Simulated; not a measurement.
A crystal relaxed with r2SCAN+rVV10 in a plane-wave code has space group P4/nmm:1 (No. 129) and a = 6.066 Å, c = 4.318 Å.

```csv
atom,site,x,y,z
Xx,8i,0.3608,0.5000,0.1378
I,2c,0.0000,0.5000,0.4751
N,2a,0.5000,0.5000,0.0000
```

With r2SCAN the gap is 4.24 eV and direct, at Γ. With HSE06 the gap is 4.71 eV and direct, at Γ. Meshes: r2SCAN 4×4×6, HSE06 4×4×4. r2SCAN's ε∞ is 3.3 along x and y, 3.2 along z.

Question: Which element is Xx?
A. Na
B. K
C. H
D. Rb

Answer: C. Xx is H: H₄NI (P4/nmm) from a database of computed structures. H has 1 N at 1.03 Å and 1 I at 2.63 Å; I has 4 H at 2.63 Å; N has 4 H at 1.03 Å.

Spin-unpolarised throughout; all numbers are computed.

Spin-orbit coupling is left out, which matters wherever the heavy atoms make up the band edges.

The meshes of the hybrids are coarse, so their gaps aren't converged to the digits shown.

For a response run the program warns that the ground state's bands aren't all converged, so ε∞ carries an extra error.

Time and hardware: 7 timed runs behind this (inputs of 12 atoms) took 21 to 94 s of wall time each (median 33 s), on one NVIDIA H100 GPU, with 2 threads of AMD EPYC 7R13 (Zen 3). The hosts were shared with other jobs. The program was a development build.
